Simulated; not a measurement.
Debugging an equation of state with a fit of Al, space group P6_3/mmc (unnamed code's Python interface).

The script, `al.py`:
```python
"""Bulk modulus of Al from an E(V) curve."""

import dft as az
import numpy as np

CUTOFF = 550
SMEARING = "Methfessel-Paxton"
SIGMA = 0.05
NET_CHARGE = 1
MAX_ITERATIONS = 65
KGRID = (12, 12, 6)

vectors0 = np.array([
    [2.81246, 0.0, 0.0],
    [-1.40623, 2.43566, 0.0],
    [0.0, 0.0, 4.86685],
])
sites = [
    ("Al", (2 / 3, 1 / 3, 0.75)),
    ("Al", (1 / 3, 2 / 3, 0.25)),
]


def build(cell):
    crystal = az.Crystal(lattice=az.Lattice.of(cell))
    for symbol, position in sites:
        crystal = crystal.atom(symbol, position)
    return crystal


def main() -> None:
    # uniform scaling of the cell
    volumes, energies = [], []
    for scale in np.linspace(0.94, 1.06, 7):
        cell = vectors0 * scale ** (1 / 3)
        base = (
            build(cell).calculation()
            .functional(az.Functional.R2SCAN)
            .pseudopotentials("paw")
            .basis(CUTOFF)
            .occupations(SMEARING, width=SIGMA)
            .charge(NET_CHARGE)
            .scf(max_iterations=MAX_ITERATIONS)
            .kpoints(*KGRID)
        )
        rep = base.run().report
        volumes.append(abs(np.linalg.det(cell)) / len(sites))
        energies.append(rep["free_energy_ev"] / len(sites))
        print(f"V = {volumes[-1]:8.4f} A^3/atom  F = {energies[-1]:.5f} eV/atom")

    # third-order Birch-Murnaghan: a cubic in V^(-2/3)
    x = np.array(volumes) ** (-2 / 3)
    poly = np.polynomial.Polynomial.fit(x, energies, 3).convert()
    roots = poly.deriv().roots()
    x0 = min((r.real for r in roots if abs(r.imag) < 1e-9 and poly.deriv(2)(r.real) > 0), key=lambda r: abs(r - x.mean()))
    v0 = x0 ** -1.5
    b0 = 4 / 9 * poly.deriv(2)(x0) * v0 ** (-7 / 3) * 160.21766
    b1 = 4 + 2 / 3 * x0 * poly.deriv(3)(x0) / poly.deriv(2)(x0)
    print(f"V0 = {v0:.4f} A^3/atom, B0 = {b0:.1f} GPa, dB/dP = {b1:.2f}")


if __name__ == "__main__":
    main()
```

```console
$ python al.py
DeckWarning: crystal.lattice, of which some number shows no typed digit to judge by, misses the space group found at crystal.symmetry.tolerance 1.0e-5 by more than rounding, which is why this is a [...]
V =  15.6693 A^3/atom  F = -544.41504 eV/atom
V =  16.0027 A^3/atom  F = -544.31020 eV/atom
V =  16.3361 A^3/atom  F = -544.20505 eV/atom
V =  16.6694 A^3/atom  F = -544.09982 eV/atom
V =  17.0028 A^3/atom  F = -543.99470 eV/atom
V =  17.3362 A^3/atom  F = -543.88986 eV/atom
V =  17.6696 A^3/atom  F = -543.78546 eV/atom
V0 = 10.3858 A^3/atom, B0 = 302.6 GPa, dB/dP = 4.46
```
(Warnings from the package without file and line, shortened, repeats left out.)

No error stopped it. What is wrong with the input all the same?

The fault: the net charge is wrong for this system. Mended:

```diff
--- before
+++ after
@@ -8,3 +8,2 @@
 SIGMA = 0.05
-NET_CHARGE = 1
 MAX_ITERATIONS = 65
@@ -41,3 +40,2 @@
             .occupations(SMEARING, width=SIGMA)
-            .charge(NET_CHARGE)
             .scf(max_iterations=MAX_ITERATIONS)
```

After the fix:

```console
$ python al.py
DeckWarning: crystal.lattice, of which some number shows no typed digit to judge by, misses the space group found at crystal.symmetry.tolerance 1.0e-5 by more than rounding, which is why this is a [...]
V =  15.6693 A^3/atom  F = -540.36119 eV/atom
V =  16.0027 A^3/atom  F = -540.36360 eV/atom
V =  16.3361 A^3/atom  F = -540.36213 eV/atom
V =  16.6694 A^3/atom  F = -540.35713 eV/atom
V =  17.0028 A^3/atom  F = -540.34894 eV/atom
V =  17.3362 A^3/atom  F = -540.33801 eV/atom
V =  17.6696 A^3/atom  F = -540.32470 eV/atom
V0 = 16.0361 A^3/atom, B0 = 90.6 GPa, dB/dP = 4.82
```
(Warnings from the package without file and line, shortened, repeats left out.)

Notes:
- Absolute energies stand on the zero of these potentials, so only differences at equal settings mean something.
- Shape and fractional positions are held along the curve, so the bulk modulus is an upper value where they are free to relax, by a factor of two or more in layered or hydrogen-bonded cells.
- For a metal this k-point mesh is coarse: on a finer one energies can move by several to tens of meV an atom and pressures by half a GPa or more, differences at one mesh by less.
- This isn't the structure that Al takes at ambient conditions.
- Timing: 17 s on 1 thread of Arm Neoverse V1, on a shared host, peak memory 0.43 GiB.
